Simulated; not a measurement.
**Bi: the effect of functional**

The system is Bi.

```
CELL_PARAMETERS angstrom
2.26750 1.30914 3.93800
-2.26750 1.30914 3.93800
0.00000 -2.61828 3.93800
ATOMIC_POSITIONS crystal
Bi 0.76600 0.76600 0.76600
Bi 0.23400 0.23400 0.23400
```

Alike in all runs:

- Program: an electronic-structure code
- Task: band structure
- Potentials or basis: all-electron LAPW, scalar-relativistic
- Cutoff: 214 eV (chosen from the basis error)
- Basis error allowed: 0.001 eV/atom
- k mesh: 7 × 7 × 7
- Occupations: fermi-dirac, width 0.05 eV
- Spin: no spin polarisation

```csv
functional,pressure (GPa),largest force (eV/Å)
PBEsol,-0.3,0.13
LDA,?,?
r2SCAN,1.2,0.02
PBE,2.1,0.20
```

Question: What does the run with functional LDA give?

Answer: Pressure -1.6 GPa; largest force 0.05 eV/Å.

Cost: 4 timed runs behind this (inputs of 2 atoms) took 29 to 32 s of wall time each, on one thread of Arm Neoverse V1. The hosts were shared, so the times are rough. The program was a development build.
